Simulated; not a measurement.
# Sc2Al: how the plane-wave cutoff moves the results

Theory: DFT PBE, scalar-relativistic, plane waves, PAW.

```
Sc Al
1.0
     4.89760   -0.03661   -0.05070
    -2.48050    4.26137    0.01544
    -0.06385   -0.01441    6.17475
Sc Al
4 2
Direct
  0.00114 0.97790 0.99941
  0.02001 0.00552 0.49207
  0.32847 0.67889 0.75677
  0.66019 0.32984 0.26154
  0.32621 0.65744 0.24439
  0.66273 0.30650 0.73471
```

- Γ-centred k-mesh: 8×8×6
- occupation rule: Gaussian smearing, 0.1 eV
- spin treatment: unpolarised
- valence charge of the PAW sets: Sc 11, Al 3

The atoms stay fixed while the plane-wave cutoff is varied. ΔE is the energy extrapolated to zero smearing, less that of the reference run (600 eV). The cell was strained and its atoms displaced at random, so that forces don't vanish. Pressure is positive in compression and holds a correction for the finite cutoff (Pulay stress).

Times are rough; the reference took 75 s on 1 thread of Arm Neoverse V2 (shared host), peak memory 1.1 GiB.

Problem. Tried: 200, 250, 300, 350, 420, 600 eV. From which plane-wave cutoff on does the energy per atom stay within 100, 10 and 1 meV of the reference?

Solution. 300 for 100 meV, 350 for 10 meV, 420 for 1 meV. The reference itself isn't shown to be converged. At 350 eV, where the energy is within 10 meV, force components already agree to within 0.001 eV/Å, where the largest force is 1.312 eV/Å.

| cutoff (eV) | ΔE (meV/atom) | P (GPa) | largest change of a force component (eV/Å) | plane waves at Γ | wall time (s) |
| --- | --- | --- | --- | --- | --- |
| 200 | 1670 | 1.13 | 0.063 | 825 | 22 |
| 250 | 245 | 0.77 | 0.028 | 1153 | 28 |
| 300 | 28.1 | 0.57 | 0.006 | 1493 | 32 |
| 350 | 3.77 | 0.52 | 0.001 | 1911 | 42 |
| 420 | 0.69 | 0.51 | 0.000 | 2493 | 56 |
| 600 | 0.00 | 0.51 | 0.000 | 4275 | 75 |

6 further runs of this set didn't finish or converge.